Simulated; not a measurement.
Wanted: the native input for a run.

| Property | Result |
| --- | --- |
| Task | single point |
| Functional | PBE |
| Potentials or basis | all-electron LAPW, scalar-relativistic |
| Cutoff | 233 eV (chosen from the basis error) |
| Basis error allowed | 0.001 eV/atom |
| k mesh | 7 × 7 × 7 |
| Occupations | fermi-dirac, width 0.05 eV |
| Spin | no spin polarisation |

Crystal: Bi2TeSe2 (Skippenite).

```
Bi Te Se
1.0
     2.09150    1.20753    9.71233
    -2.09150    1.20753    9.71233
     0.00000   -2.41506    9.71233
Bi Te Se
2 1 2
Direct
  0.60885 0.58687 0.61033
  0.39785 0.39883 0.39686
  0.00654 0.99197 0.00597
  0.79239 0.78605 0.78271
  0.23706 0.21077 0.19143
```

The cell isn't the ideal one: atoms moved at random, drawn with an rms of 0.05 Å.

The input as run:

input.yaml

```yaml
crystal:
  lattice:
    - [2.0915, 1.207528088, 9.7123333333]
    - [-2.0915, 1.207528088, 9.7123333333]
    - [0.0, -2.415056176, 9.7123333333]
  atoms:
    - { symbol: Bi, position: [0.608852, 0.586867, 0.610326] }
    - { symbol: Bi, position: [0.397849, 0.398835, 0.39686] }
    - { symbol: Te, position: [0.006543, -0.008027, 0.005966] }
    - { symbol: Se, position: [0.792385, 0.786055, 0.782708] }
    - { symbol: Se, position: [0.23706, 0.210773, 0.191429] }
kpoints:
  mp_grid: { grid: [7, 7, 7] }
scf:
  occupations: { method: fermi_dirac, width: 0.05 }
hamiltonian:
  xc: pbe
  pseudopotentials: { kind: all_electron, lapw: { basis_error: 0.001 } }
output:
  forces: true
  stress: true
  eigenvalues: true
  populations: true
```

Potentials or basis: all-electron LAPW, scalar-relativistic.

Run with:

```bash
$ dft run input.yaml --threads 4 --pin off --max-ram 12288MiB --backend cpu --events-out ev --progress --plain --runs-dir out
```

Results of the run:

The pressure is 5.5 GPa. The largest force is 1.888 eV/Å, the band gap on the k mesh is 0.54 eV, direct and the loewdin charges are Bi +0.49; Te -0.18; Se -0.31, -0.29 e.

Caveat: spin-orbit coupling is left out, which as a rule narrows the gap of such compounds by several tenths of an eV; an odd mesh through Γ misses points on the zone boundary, where band edges often lie.

Run time: 4.9 min on 4 threads of Arm Neoverse V1, with other jobs on the host, peak memory 2.5 GiB.
